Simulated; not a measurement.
Runs of the program on MgF2. It takes space group Amm2 (No. 38, orthorhombic). The conventional cell has a = 3.245 Å, b = 2.831 Å, c = 6.991 Å, α = 90.00°, β = 90.00°, γ = 90.00°. Mg (site symmetry mm2) is surrounded by 7 F at 2.01 to 2.18 Å. F (site symmetry mm2) is surrounded by 3 Mg at 2.01 to 2.05 Å. F (site symmetry mm2) has 4 Mg at 2.18 Å and 2 F at 2.45 Å as nearest neighbours. The cell comes from a database or a generator and needn't be the stable form of this composition.

```tsv
screening (1/Å)	gap on the mesh (eV)	pressure (GPa)	largest force (eV/Å)
0.3	7.67	(a)	0.05
0.15	8.15	-3.8	0.05
0.1	(b)	-3.8	0.05
0.2	7.98	-3.8	0.05
```

Alike in all rows: task single point; level HSE06 form with a typed share of exact exchange; potentials or basis built-in PAW; no spin polarisation; cell as given; k mesh 4 × 5 × 5; cutoff (eV) 420; smearing fermi-dirac 0.05 eV; the mesh is coarse, so values aren't converged.

**Question.** Fill in the values left out.

**Answer.** (a) -3.7; (b) 8.33.

Caveats: all runs use coarse meshes; odd divisions of the mesh miss points on the zone boundary, where band edges often lie, so the gap on the mesh can be too wide; the PAW data sets come from PBE, with cores solved anew for the run's functional, which leaves a small shift of forces and pressure; the thresholds are loose for stress.

A k mesh can miss the band edges.

Cost: 4 timed runs behind this (inputs of 3 atoms) took 13 s of wall time each, on 2 threads of Arm Neoverse V2. Launch command: `dft run input.yaml --threads 2 --pin off --max-ram 5632MiB --backend cpu --events-out ev --progress --plain --runs-dir out`. The hosts were shared, so the times are rough. The program was a development build.
